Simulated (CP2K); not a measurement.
Here is a CP2K 2026.2 calculation.

Contents of in2au_charges.inp:

```
&GLOBAL
  PROJECT in2au_charges
  RUN_TYPE ENERGY_FORCE
  PRINT_LEVEL LOW
&END GLOBAL
&FORCE_EVAL
  METHOD QS
  STRESS_TENSOR ANALYTICAL
  &DFT
    BASIS_SET_FILE_NAME BASIS_MOLOPT_UZH
    POTENTIAL_FILE_NAME POTENTIAL_UZH
    &MGRID
      CUTOFF 600
      REL_CUTOFF 60
      NGRIDS 4
    &END MGRID
    &QS
      METHOD GPW
      EPS_DEFAULT 1.0E-9
    &END QS
    &KPOINTS
      SCHEME MONKHORST-PACK 7 7 7
      GAMMA_CENTERED T
      SYMMETRY T
      SYMMETRY_BACKEND SPGLIB
    &END KPOINTS
    &SCF
      SCF_GUESS ATOMIC
      EPS_SCF 1.0E-6
      MAX_SCF 100
      ADDED_MOS 15
      CHOLESKY OFF
      EPS_EIGVAL 1.0E-7
      &DIAGONALIZATION ON
        ALGORITHM STANDARD
      &END DIAGONALIZATION
      &MIXING ON
        METHOD BROYDEN_MIXING
        ALPHA 0.4
        BETA 1.5
        NBUFFER 8
      &END MIXING
      &SMEAR ON
        METHOD FERMI_DIRAC
        ELECTRONIC_TEMPERATURE [K] 580.226
      &END SMEAR
    &END SCF
    &XC
      &XC_FUNCTIONAL PBE
      &END XC_FUNCTIONAL
    &END XC
    &PRINT
      &KPOINTS ON
      &END KPOINTS
      &MULLIKEN ON
      &END MULLIKEN
      &MO ON
        ENERGIES T
        OCCUPATION_NUMBERS T
        &EACH
          QS_SCF 0
        &END EACH
        ADD_LAST NUMERIC
      &END MO
      &LOWDIN ON
      &END LOWDIN
      &HIRSHFELD ON
        SHAPE_FUNCTION GAUSSIAN
      &END HIRSHFELD
      &VORONOI ON
        VORONOI_RADII COVALENT
      &END VORONOI
      &E_DENSITY_CUBE ON
        STRIDE 2
      &END E_DENSITY_CUBE
      &V_HARTREE_CUBE ON
        STRIDE 2
      &END V_HARTREE_CUBE
      &ELF_CUBE ON
        STRIDE 2
      &END ELF_CUBE
    &END PRINT
  &END DFT
  &SUBSYS
    &CELL
      ABC 4.5976082913 4.5976082913 4.5976082913
      ALPHA_BETA_GAMMA 60.0000000004 60.0000000006 60.0000000004
      PERIODIC XYZ
    &END CELL
    &COORD
      SCALED
      Au  0.0000000000 0.0000000000 0.0000000000
      In  0.7500000000 0.7500000000 0.7500000000
      In  0.2500000000 0.2500000000 0.2500000000
    &END COORD
    &KIND Au
      BASIS_SET TZVP-MOLOPT-PBE-GTH-q19
      POTENTIAL GTH-PBE-q19
    &END KIND
    &KIND In
      BASIS_SET TZVP-MOLOPT-PBE-GTH-q13
      POTENTIAL GTH-PBE-q13
    &END KIND
    &PRINT
      &ATOMIC_COORDINATES ON
      &END ATOMIC_COORDINATES
      &CELL ON
      &END CELL
    &END PRINT
  &END SUBSYS
  &PRINT
    &FORCES ON
    &END FORCES
    &STRESS_TENSOR ON
    &END STRESS_TENSOR
  &END PRINT
&END FORCE_EVAL
```

Potentials or basis: POTENTIAL_UZH Au GTH-PBE-q19, In GTH-PBE-q13; TZVP-MOLOPT-PBE-GTH basis.

The run is started by

```sh
$ OMP_NUM_THREADS=1 cp2k.psmp -i in2au_charges.inp -o in2au_charges.out
```

Task: Predict the Mulliken charges.

Result: Au -0.46; In +0.23 e.

Task: Predict the Hirshfeld charges.

Result: Au -0.42; In +0.21 e.

Task: What does it give for the pressure?

Result: 6.1 GPa.

Caveat: the basis of atomic orbitals isn't converged, which shifts pressures, moduli and gaps. The run has no spin-orbit coupling, so splittings on Au are missing.

The CP2K run behind this (3 atoms in its input) took 2.4 min of wall time on one thread of AMD EPYC 9R45 (Zen 5). The host was shared, so the time is rough.
